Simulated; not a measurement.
**CuPt: the effect of functional**

The system is CuPt.

```
Pt Cu
1.0
     1.33449    0.77047    4.15781
    -1.33449    0.77047    4.15781
     0.00000   -1.54093    4.15781
Pt Cu
1 1
Cartesian
  0.0000 0.0000 6.2367
  0.0000 0.0000 0.0000
```

The cell comes from a database or a generator and needn't be the stable form of this composition.

The cell isn't the ideal one: volume scaled by 0.94.

Alike in all runs:

```yaml
Program: an electronic-structure code
Task: single point
Potentials_or_basis: all-electron LAPW, scalar-relativistic
Cutoff: 302 eV (chosen from the basis error)
Basis_error_allowed: 0.001 eV/atom
k_mesh: 11 × 11 × 11
Occupations: fermi-dirac, width 0.05 eV
Spin: no spin polarisation
```

| functional | pressure (GPa) |
| --- | --- |
| LDA | 4.9 |
| PBEsol | ? |
| r2SCAN | 15.2 |

Q: What does the run with functional PBEsol give?

A: Pressure 11.3 GPa.

Timing: 3 timed runs behind this (inputs of 2 atoms) needed 55 to 98 s of wall time each, on one thread of Arm Neoverse N1 or Arm Neoverse V1. The hosts were shared, and the program was a development build.
